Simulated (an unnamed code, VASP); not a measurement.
# ZrB in VASP and in the unnamed code

Contents of INCAR:

```
SYSTEM = ZrB
  ALGO = Normal
  EDIFF = 1E-6
  EDIFFG = -0.01
  ENCUT = 600
  GGA = RE
  IBRION = 2
  ISIF = 3
  ISMEAR = -1
  IVDW = 12
  LASPH = .TRUE.
  LCHARG = .FALSE.
  LREAL = .FALSE.
  LWAVE = .FALSE.
  NELM = 100
  NSW = 60
  PREC = Accurate
  SIGMA = 0.05
```

File KPOINTS:

```
k-points
0
G
  10 10 10
  0 0 0
```

POSCAR

```
ZrB
1.0
    0.0000000000      2.3250000000      2.3250000000
    2.3250000000      0.0000000000      2.3250000000
    2.3250000000      2.3250000000      0.0000000000
Zr B
1 1
Direct
    0.0000000000      0.0000000000      0.0000000000
    0.5000000000      0.5000000000      0.5000000000
```

Contents of input.yaml:

```yaml
crystal:
  lattice:
    - [0.0, 2.325, 2.325]
    - [2.325, 0.0, 2.325]
    - [2.325, 2.325, 0.0]
  atoms:
    - { symbol: Zr, position: [0.0, 0.0, 0.0] }
    - { symbol: B, position: [0.5, 0.5, 0.5] }
hamiltonian:
  xc: revpbe
  pseudopotentials: { kind: paw }
  dispersion: d3bj
kpoints:
  mp_grid: { grid: [10, 10, 10] }
scf:
  occupations: { method: fermi_dirac, width: 0.05 }
output:
  forces: true
  stress: true
  eigenvalues: true
  write_density: true
  write_potential: true
  elf: true
  volumetric_format: npy
relax:
  f_tol: 0.01
  max_steps: 40
  cell: { stress_tol: 0.05 }
```

Alike in both runs: task relaxation of cell and atoms; functional revPBE; dispersion D3(BJ); k mesh 10 × 10 × 10; occupations fermi-dirac, width 0.05 eV; no spin polarisation.

```csv
,VASP,unnamed code
version,VASP 6.6.1,unnamed code
potentials or method,"VASP PAW PBE potentials, release 64 (Zr_sv, B)",unnamed-code PAW
plane-wave cutoff (eV),600,420
valence electrons in the cell,15,15
```

The unnamed code gave:

- gap on the k mesh at the Fermi level, each at its own relaxed structure (eV): none
- relaxed volume (Å³/atom): 14.17
- relaxed cell length with the largest relative difference (Å): 3.422
- energy change over the relaxation (meV/atom): -117

Problem. What did VASP give for the same quantities?

Solution. gap on the k mesh at the Fermi level, each at its own relaxed structure (eV): none; relaxed volume (Å³/atom): 14.19; relaxed cell length with the largest relative difference (Å): 3.423; energy change over the relaxation (meV/atom): -117.

A gap of «none» marks a metal or a gap that the smearing closes.

Caveats: the volume moved by +13 % from the deposited cell, more than functionals usually miss; pairwise dispersion overbinds metals, which lowers pressure and volume; the PAW data sets were made with another functional, which shifts forces and pressure a little (VASP); the plane-wave basis is chosen anew once the cell has moved, so the energies of steps on either side of that aren't comparable (unnamed code); the PAW data sets come from PBE, with cores solved anew for the run's functional, which leaves a small shift of forces and pressure (unnamed code). Zero-point motion and thermal expansion aren't in these numbers.

Cost of the runs:

- unnamed code: 4.9 s of wall time on 2 threads of an Arm Neoverse V1, started by `dft run input.yaml --threads 2 --pin off --max-ram 5632MiB --backend cpu --events-out ev --progress --plain --runs-dir out`.

Each time is that of a single run on a shared host, so it is rough. The unnamed code's time covers its whole relaxation, of 7 steps. The unnamed code was a development build. These times show the scale of the cost.
